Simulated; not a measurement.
Two inputs for Na2CS3

This input was run with an electronic-structure code:

```yaml
crystal:
  lattice:
    - [5.082141, -3.197539, 0.0]
    - [5.082141, 3.197539, 0.0]
    - [-2.554256, 0.0, 8.241929]
  atoms:
    - { symbol: Na, position: [0.4239444146, 0.8330788692, 0.6079149716] }
    - { symbol: Na, position: [0.1669211308, 0.5760555854, 0.8920850284] }
    - { symbol: Na, position: [0.8330788692, 0.4239444146, 0.1079149716] }
    - { symbol: Na, position: [0.5760555854, 0.1669211308, 0.3920850284] }
    - { symbol: C, position: [0.9049709063, 0.0950290937, 0.75] }
    - { symbol: C, position: [0.0950290937, 0.9049709063, 0.25] }
    - { symbol: S, position: [0.6355090782, 0.3644909218, 0.75] }
    - { symbol: S, position: [0.3644909218, 0.6355090782, 0.25] }
    - { symbol: S, position: [0.9105641461, 0.8277463255, 0.6157193586] }
    - { symbol: S, position: [0.1722536745, 0.0894358539, 0.8842806414] }
    - { symbol: S, position: [0.0894358539, 0.1722536745, 0.3842806414] }
    - { symbol: S, position: [0.8277463255, 0.9105641461, 0.1157193586] }
kpoints:
  mp_grid: { grid: [5, 5, 4] }
scf:
  occupations: { method: fermi_dirac, width: 0.02 }
hamiltonian:
  xc: pbe
  pseudopotentials: { kind: paw }
output:
  forces: true
  stress: true
  populations: true
  efg:
    quadrupole_moments_barn: { Na: 0.104, S: -0.0694 }
    contact_densities: true
```

```sh
dft run input.yaml --threads 4 --pin off --max-ram 8192MiB --backend cpu --events-out ev --progress --plain --runs-dir out
```

It converged. Of its output the block on the nuclei alone is shown, without the SCF iterations, energies, forces and stress (one atom of each set):

```
--- PAW observables at the nuclei: V_zz in 10²¹ V/m², potentials from the cell's mean, atoms counted from 1 ---
  atom   1  Na V_zz =    +0.444501   η = 0.7434   by run symmetry: allowed   C_q = +1.1178 MHz
            electrostatic potential = -974.937211 V   contact ρ = 5904.376160 e/Å³
  atom   5  C  V_zz =    +3.001603   η = 0.0857   by run symmetry: allowed
            electrostatic potential = -407.402782 V   contact ρ = 868.412327 e/Å³
  atom   7  S  V_zz =   +18.664332   η = 0.8521   by run symmetry: allowed   C_q = -31.3203 MHz
            electrostatic potential = -1628.985421 V   contact ρ = 19766.959876 e/Å³
  atom   9  S  V_zz =   +18.268086   η = 0.8184   by run symmetry: allowed   C_q = -30.6554 MHz
            electrostatic potential = -1628.963048 V   contact ρ = 19767.839605 e/Å³
```

Q: Can these gradients be trusted, and how do they compare with a run on standard settings?

A: Yes, as results of these settings. Against the standard input the change is `hamiltonian.xc`: r2scan → pbe. A site carries the number of its first atom; V_zz in 10²¹ V/m².

```tsv
site	V_zz standard	η standard	V_zz here	η here
Na	0.47	0.73	0.44	0.74
C	3.38	0.08	3.00	0.09
S7	18.95	0.83	18.66	0.85
S9	18.72	0.81	18.27	0.82
```

The largest change of V_zz is on S9, from 18.72 to 18.27. In per cent, |V_zz| changes by -11 on C, -2 on S (all sites that start above 0.5). The cutoff that the program takes moves with it, from 500 to 420 eV.

Time and hardware: of two timed runs behind this (inputs of 12 atoms), the shorter took 10 s of wall time and the longer 57 s, on 4 threads of Arm Neoverse V1. The hosts were shared, and the program was a development build.
